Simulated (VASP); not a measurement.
# GaSe in VASP: a series of runs

The runs below take GaSe through single point, with PBE.

Program: VASP 6.6.1. These are calculated values, not measurements. Logs are shortened: lines on timing, memory, paths and dates and some standing lists are left out, and cuts for length are marked.

### 1 Starting point

The cell holds a slab with vacuum, 4 atoms: a = 3.742 Å, b = 3.742 Å, c = 16.776 Å, α = 90.00°, β = 90.00°, γ = 120.00°.

### 2 Single point, PBE

INCAR

```
SYSTEM = GaSe
ALGO = Normal ; DIPOL = 0.5 0.5 0.500
EDIFF = 1E-7 ; ENCUT = 460
GGA = PE ; IDIPOL = 3
ISIF = 2 ; ISMEAR = 0
LASPH = .TRUE. ; LCHARG = .FALSE.
LDIPOL = .TRUE. ; LREAL = .FALSE.
LVACPOTAV = .TRUE. ; LVHAR = .TRUE.
LWAVE = .FALSE. ; NBANDS = 31
NELM = 120 ; PREC = Accurate
SIGMA = 0.2
```

KPOINTS

```
k-points
0
G
  7 7 1
  0 0 0
```

POSCAR

```
GaSe
1.0
    3.7420000000      0.0000000000      0.0000000000
   -1.8710000000      3.2406670600      0.0000000000
    0.0000000000      0.0000000000     16.7757000000
Se Ga
2 2
Direct
    0.3333333333      0.6666666667      0.3576601871
    0.3333333333      0.6666666667      0.6423398129
    0.6666666667      0.3333333333      0.4307279577
    0.6666666667      0.3333333333      0.5692720423
```

Potentials or basis: VASP PAW PBE potentials, release 64 (Se, Ga_d).

The run is started by

```console
> cat potpaw_PBE.64/Se/POTCAR potpaw_PBE.64/Ga_d/POTCAR > POTCAR
> mpirun -np 1 vasp_std > vasp.out
```

OUTCAR:

```text
SYSTEM = GaSe
   EDIFF = 1E-7
   ENCUT = 460
   GGA = PE
   ISIF = 2
   ISMEAR = 0
   LASPH = .TRUE.
   LREAL = .FALSE.
   NELM = 120
   PREC = Accurate

 Found      8 irreducible k-points:

 Following reciprocal coordinates:
            Coordinates               Weight
  0.000000  0.000000  0.000000      1.000000
  0.142857  0.000000  0.000000      6.000000
  0.285714  0.000000  0.000000      6.000000
  0.428571  0.000000  0.000000      6.000000
  0.142857  0.142857  0.000000      6.000000
  0.285714  0.142857  0.000000     12.000000
   k-points           NKPTS =      8   k-points in BZ     NKDIM =      8   number of bands    NBANDS=     31
   number of dos      NEDOS =    301   number of ions     NIONS =      4
   total plane-waves  NPLWV =  94080
   dimension x,y,z NGX =    28 NGY =   28 NGZ =  120
   dimension x,y,z NGXF=    56 NGYF=   56 NGZF=  240
   ions per type =               2   2
   NGX,Y,Z   is equivalent  to a cutoff of  12.44, 12.44, 11.89 a.u.
   NGXF,Y,Z  is equivalent  to a cutoff of  24.88, 24.88, 23.78 a.u.
 SYSTEM =  GaSe
   PREC   = accura    normal or accurate (medium, high low for compatibility)
   ISTART =      0    job   : 0-new  1-cont  2-samecut
   ICHARG =      2    charge: 1-file 2-atom 10-const
   ISPIN  =      1    spin polarized calculation?
   LNONCOLLINEAR =      F non collinear calculations
   LSORBIT =      F    spin-orbit coupling
   LASPH  =      T    aspherical Exc in radial PAW
   ENCUT  =  460.0 eV  33.81 Ry    5.81 a.u.   6.54  6.54 29.34*2*pi/ulx,y,z
   NELM   =    120;   NELMIN=  2; NELMDL= -5     # of ELM steps
   EDIFF  = 0.1E-06   stopping-criterion for ELM
   LREAL  =      F    real-space projection
   EDIFFG = 0.1E-05   stopping-criterion for IOM
   NSW    =      0    number of steps for IOM
   IBRION =     -1    ionic relax: 0-MD 1-quasi-New 2-CG
   NFREE  =      0    steps in history (QN), initial steepest desc. (CG)
   ISIF   =      2    stress and relaxation
   ISYM   =      2    0-nonsym 1-usesym 2-fastsym
   POTIM  = 0.5000    time-step for ionic-motion
   TEBEG  =    0.0;   TEEND  =   0.0 temperature during run
   PSTRESS=    0.0 pullay stress
   NELECT =      38.0000    total number of electrons
   NUPDOWN=      -1.0000    fix difference up-down
   EMIN   =  10.00;   EMAX   =-10.00  energy-range for DOS
   EFERMI =   0.00;   METHOD = LEGACY
   ISMEAR =     0;   SIGMA  =   0.20  broadening in eV -4-tet -1-fermi 0-gaus
   EFERMI_NEDOS =   21; number of points for ismear=-14 and -15
   IALGO  =     38    algorithm
   IMIX   =      4    mixing-type and parameters
     AMIX     =   0.40;   BMIX     =  1.00
     AMIX_MAG =   1.60;   BMIX_MAG =  1.00
  volume/ion in A,a.u.               =      50.86       343.21
  Fermi-wavevector in a.u.,A,eV,Ry     =   0.935829  1.768460 11.915650  0.875776
  Thomas-Fermi vector in A             =   2.062776
   LORBIT       =      0    0 simple, 1 ext, 2 COOP (PROOUT), +10 PAW based schemes
   GGA     = PE    functional components
   LHFCALC =     F    Hartree Fock is set to
   AEXX    =    0.0000 exact exchange contribution
   IVDW    =     0    specifies the selected vdW correction
   LEPSILON=     F    determine dielectric tensor
   LRPA    =     F    only Hartree local field effects (RPA)
 non-spin polarized calculation
 Gauss-broadening in eV      SIGMA  =   0.20
  energy-cutoff  :      460.00
  volume of cell :      203.43
 maximum number of plane-waves:      4595
 NGX is ok and might be reduce to    28
   NGX = 13   NGY = 13   NGZ = 59

 number of electron      38.0000025 magnetization

 dipolmoment           0.000000      0.000000     -0.000000 electrons x Angstroem

 Free energy of the ion-electron system (eV)
  ---------------------------------------------------
  ext. energy  EPLUGINS =         0.00000000
  ---------------------------------------------------
  free energy    TOTEN  =       -15.06838640 eV

  energy without entropy =      -15.06838640  energy(sigma->0) =      -15.06838640

 E-fermi :  -0.9924     XC(G=0):  -4.9999

 val. band max:       -1.9240978069   @ k =   0.1429   0.0000   0.0000
 cond. band min:       0.4652262216   @ k =   0.0000   0.0000   0.0000
 fundamental gap:      2.3893240286
 Fermi energy:        -0.9923868599

 k-point     1 :       0.0000    0.0000    0.0000
  band No.  band energies     occupation
      1     -16.2709      2.00000
      2     -16.0877      2.00000
      3     -16.0877      2.00000
      4     -16.0061      2.00000
      5     -16.0061      2.00000
      6     -15.9791      2.00000
      7     -15.9791      2.00000
      8     -15.8069      2.00000
      9     -15.8069      2.00000
     10     -15.7691      2.00000
     11     -15.0612      2.00000
     12     -14.8180      2.00000
     13      -8.1682      2.00000
     14      -5.1435      2.00000
     15      -2.1740      2.00000
     16      -2.1740      2.00000
     17      -2.0265      2.00000
     18      -2.0265      2.00000
     19      -2.0145      2.00000
     20       0.4652      0.00000
     21       1.4462      0.00000
     22       2.9744      0.00000
     23       2.9744      0.00000
     24       3.5278      0.00000
     25       3.8572      0.00000
     26       4.6575      0.00000
     27       4.6575      0.00000
     28       5.4312      0.00000
     29       5.7747      0.00000
     30       7.3026      0.00000
     31       7.6080      0.00000

 k-point     2 :       0.1429    0.0000    0.0000
  band No.  band energies     occupation
      1     -16.2680      2.00000
      2     -16.1333      2.00000
      3     -16.0881      2.00000
      4     -16.0216      2.00000
      5     -16.0132      2.00000
      6     -15.9980      2.00000
      7     -15.9708      2.00000
      8     -15.8410      2.00000
      9     -15.8084      2.00000
     10     -15.7260      2.00000
     11     -14.8321      2.00000
     12     -14.6070      2.00000
     13      -8.0575      2.00000
     14      -5.1882      2.00000
     15      -3.4832      2.00000
     16      -3.2309      2.00000
     17      -2.5039      2.00000
     18      -2.3106      2.00000
     19      -1.9241      2.00000
     20       1.4040      0.00000
     21       1.7843      0.00000
     22       2.8790      0.00000
     23       3.2615      0.00000
     24       3.7853      0.00000
     25       3.8474      0.00000
     26       4.4880      0.00000
     27       5.2185      0.00000
     28       5.6154      0.00000
     29       5.9229      0.00000
     30       6.9864      0.00000
     31       7.4682      0.00000

 k-point     3 :       0.2857    0.0000    0.0000
  band No.  band energies     occupation
      1     -16.2634      2.00000
      2     -16.2069      2.00000
      3     -16.0939      2.00000
      4     -16.0902      2.00000
      5     -16.0241      2.00000
      6     -15.9784      2.00000
      7     -15.9522      2.00000
      8     -15.8598      2.00000
      9     -15.8119      2.00000
     10     -15.6894      2.00000
     11     -14.2753      2.00000
     12     -14.0912      2.00000
     13      -7.9983      2.00000
     14      -6.0976      2.00000
     15      -4.9193      2.00000
     16      -3.8304      2.00000
     17      -3.0984      2.00000
     18      -2.8396      2.00000
     19      -2.2302      2.00000
     20       0.8023      0.00000
     21       1.3403      0.00000
     22       3.2926      0.00000
     23       3.4865      0.00000
     24       3.5436      0.00000
     25       4.6155      0.00000
     26       4.7538      0.00000
     27       6.0524      0.00000
     28       6.1252      0.00000
     29       7.0550      0.00000
     30       7.1700      0.00000
     31       7.8771      0.00000

 k-point     4 :       0.4286    0.0000    0.0000
  band No.  band energies     occupation
      1     -16.2700      2.00000
      2     -16.2409      2.00000
      3     -16.1372      2.00000
      4     -16.0926      2.00000
      5     -16.0320      2.00000
      6     -15.9618      2.00000
      7     -15.9368      2.00000
      8     -15.8671      2.00000
      9     -15.8150      2.00000
     10     -15.6702      2.00000
     11     -13.7249      2.00000
     12     -13.5931      2.00000
     13      -8.4376      2.00000
     14      -7.2294      2.00000
     15      -5.0485      2.00000
     16      -3.5231      2.00000
     17      -3.4865      2.00000
     18      -3.1926      2.00000
     19      -3.0490      2.00000
     20       0.5670      0.00000
     21       0.7233      0.00000
     22       2.7639      0.00000
     23       2.8823      0.00000
     24       3.4241      0.00000
     25       5.3351      0.00000
     26       6.0170      0.00000
     27       6.3694      0.00000
     28       6.4761      0.00000
     29       7.3306      0.00000
     30       7.6970      0.00000
     31       8.0620      0.00000

 k-point     5 :       0.1429    0.1429    0.0000
  band No.  band energies     occupation
      1     -16.2639      2.00000
      2     -16.1881      2.00000
      3     -16.0913      2.00000
      4     -16.0751      2.00000
      5     -16.0186      2.00000
      6     -15.9868      2.00000
      7     -15.9592      2.00000
      8     -15.8547      2.00000
      9     -15.8119      2.00000
     10     -15.6974      2.00000
     11     -14.4404      2.00000
     12     -14.2436      2.00000
     13      -7.9581      2.00000
     14      -5.6839      2.00000
     15      -4.4852      2.00000
     16      -3.7642      2.00000
     17      -3.3467      2.00000
     18      -3.0138      2.00000
     19      -2.0276      2.00000
     20       1.6585      0.00000
     21       1.9519      0.00000
     22       2.6313      0.00000
     23       3.7878      0.00000
     24       3.8326      0.00000
     25       4.4209      0.00000
     26       4.6904      0.00000
     27       5.0676      0.00000
     28       5.7637      0.00000
     29       6.6319      0.00000
     30       6.7946      0.00000
     31       7.6686      0.00000

 k-point     6 :       0.2857    0.1429    0.0000
  band No.  band energies     occupation
      1     -16.2629      2.00000
      2     -16.2347      2.00000
      3     -16.1253      2.00000
      4     -16.0969      2.00000
      5     -16.0240      2.00000
      6     -15.9726      2.00000
      7     -15.9453      2.00000
      8     -15.8600      2.00000
      9     -15.8175      2.00000
     10     -15.6748      2.00000
     11     -13.8680      2.00000
     12     -13.7202      2.00000
     13      -8.1811      2.00000
     14      -6.7654      2.00000
     15      -4.9747      2.00000
     16      -4.1446      2.00000
     17      -3.8697      2.00000
     18      -3.4870      2.00000
     19      -2.5949      2.00000
     20       1.1629      0.00000
     21       1.6027      0.00000
     22       2.6236      0.00000
     23       3.6606      0.00000
     24       3.7375      0.00000
     25       5.1364      0.00000
     26       5.4463      0.00000
     27       5.8775      0.00000
     28       6.4639      0.00000
     29       7.0786      0.00000
     30       7.1669      0.00000
     31       7.9325      0.00000

 [... further k-points ...]
[... 5 lines left out ...]
  --------------------------------------------------------------------------------------
  -------------------------------------------------------------------------------------
  Total        1.0915873      1.0915873      2.3500721      0.0000000      0.0000000      0.0000000
  in kB        8.5970651      8.5970651     18.5085726      0.0000000      0.0000000      0.0000000
  external PRESSURE =      11.9009009 kB  Pullay stress =       0.0000000 kB

 VOLUME and BASIS-vectors are now :
 -----------------------------------------------------------------------------
  energy-cutoff  :      460.00
  volume of cell :      203.43
      direct lattice vectors                 reciprocal lattice vectors
     3.742000000  0.000000000  0.000000000     0.267236772  0.154289222  0.000000000
    -1.871000000  3.240667060  0.000000000     0.000000000  0.308578444  0.000000000
     0.000000000  0.000000000 16.775700000     0.000000000  0.000000000  0.059610031

 POSITION                                       TOTAL-FORCE (eV/Angst)
 -----------------------------------------------------------------------------------
     -0.00000      2.16044      6.00000        -0.000000      0.000000      0.112720
     -0.00000      2.16044     10.77570        -0.000000      0.000000     -0.112720
      1.87100      1.08022      7.22576         0.000000     -0.000000     -1.258666
      1.87100      1.08022      9.54994         0.000000     -0.000000      1.258666
 -----------------------------------------------------------------------------------
    total drift:                               -0.000002      0.000001      0.000000

  FREE ENERGIE OF THE ION-ELECTRON SYSTEM (eV)
  ---------------------------------------------------
  free  energy   TOTEN  =       -15.0683863961 eV

  energy  without entropy=      -15.0683863961  energy(sigma->0) =      -15.06838640

 vacuum level on the upper side and lower side of the slab         4.043         4.043
```

It took 47 s on 1 thread of Intel Xeon 6975P-C (Granite Rapids), shared host; peak memory 0.29 GiB.

These settings aren't checked as converged: the numbers below hold their error.

What came out:

| Item | Value |
| --- | --- |
| Free energy | -15.0684 eV |
| Largest force | 1.259 eV/Å |
| Band gap on the k mesh | 2.39 eV, indirect (least direct gap 2.48 eV) |
| Ionisation potential of the upper face | 5.97 eV |

### 3 Single point, PBE

INCAR: that of step 2 with these lines changed.

```diff
@@ -2,3 +2,3 @@
 ALGO = Normal ; DIPOL = 0.5 0.5 0.500
-EDIFF = 1E-7 ; ENCUT = 460
+EDIFF = 1E-5 ; ENCUT = 460
 GGA = PE ; IDIPOL = 3
@@ -10,2 +10,2 @@
 NELM = 120 ; PREC = Accurate
-SIGMA = 0.2
+SIGMA = 0.05
```

KPOINTS is that of step 2.

POSCAR is that of step 2.

Potentials or basis: VASP PAW PBE potentials, release 64 (Se, Ga_d).

The run is started by

```console
> cat potpaw_PBE.64/Se/POTCAR potpaw_PBE.64/Ga_d/POTCAR > POTCAR
> mpirun -np 1 vasp_std > vasp.out
```

It took 47 s on 1 thread of Intel Xeon 6975P-C (Granite Rapids), shared host; peak memory 0.29 GiB.

The run converged, but some of its settings lie outside the range that counts as converged, so its numbers aren't taken as properties of the slab.

Results:

```
Free energy                            : -15.0684 eV
Largest force                          : 1.259 eV/Å
Band gap on the k mesh                 : 2.39 eV, indirect (least direct gap 2.48 eV)
Ionisation potential of the upper face : 5.97 eV
```

### 4 For comparison

An earlier run on the cell as given: functional PBE; potentials or basis VASP PAW PBE potentials, release 64 (Se, Ga_d); cutoff 520 eV; k mesh 8 × 8 × 2; occupations fermi-dirac, width 0.05 eV; no spin polarisation.

* Pressure: 3.1 GPa
* Largest force: 1.227 eV/Å
* Band gap on the k mesh: 1.20 eV, direct
